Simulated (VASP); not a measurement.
Wanted: the native input for a VASP 6.6.1 run.

```yaml
Task: relaxation of cell and atoms
Functional: PBEsol
Potentials_or_basis: VASP PAW PBE potentials, release 64 (Ta_pv, P)
Cutoff: 600 eV
k_mesh: 16 × 16 × 16
Occupations: methfessel-paxton, width 0.1 eV
Spin: no spin polarisation
Further_INCAR_settings: ALGO = Normal; EDIFF = 1e-07; IBRION = 2; EDIFFG = -0.005; NSW = 90; ISIF = 3
```

The structure of TaP lies in POSCAR:

```
TaP                                     
1.0
   -1.6561195612      1.6561195612      5.6397311798
    1.6561195612     -1.6561195612      5.6397311798
    1.6561195612      1.6561195612     -5.6397311798
  Ta              P             
     2     2
Direct
     0.7493224601968910    0.2493224601968909    0.5000000000000000
     0.9993224601968910    0.9993224601968910    1.0000000000000000
     0.1666795298031071    0.6666795298031071    0.5000000000000000
     0.4166795298031071    0.4166795298031071    0.0000000000000000
```

The cell is a database's computed one.

These files were run (other wordings do the same):

INCAR

```
SYSTEM = TaP
PREC = Accurate
ENCUT = 600
EDIFF = 1E-7
ISMEAR = 1
SIGMA = 0.1
LREAL = .False.
LASPH = .True.
NELM = 80
ALGO = Normal
ISIF = 3
LWAVE = .False.
LCHARG = .False.
GGA = PS
IBRION = 2
NSW = 90
EDIFFG = -0.005
KPAR = 4
```

KPOINTS

```
Automatic mesh
0
Gamma
  16 16 16
  0 0 0
```

Potentials or basis: VASP PAW PBE potentials, release 64 (Ta_pv, P).

The run is started by

```console
$ cat potpaw_PBE.64/Ta_pv/POTCAR potpaw_PBE.64/P/POTCAR > POTCAR
$ mpirun -np 4 vasp_std > vasp.out
```

It gave:

The relaxed volume is 15.46 Å³/atom and the relaxed cell is a = 6.106 Å, b = 6.106 Å, c = 6.106 Å, α = 148.53°, β = 148.53°, γ = 45.10°. The space group after relaxing (to 0.05 Å) is I4_1md (No. 109) and the energy gained by relaxing is 0.0 meV/atom. The ionic steps are 3 and the pressure after relaxing is 0.0 GPa. The largest force after relaxing is 0.004 eV/Å and the band gap on the k mesh is none (metal or under the smearing width).

Caveat: the PAW data sets were made with another functional, which shifts forces and pressure a little.

Run time: 9.1 min on 4 MPI ranks on Intel(R) Xeon(R) Platinum 8259CL CPU @ 2.50GHz (Skylake/Cascade Lake), on a shared host, peak memory 0.75 GiB a rank.
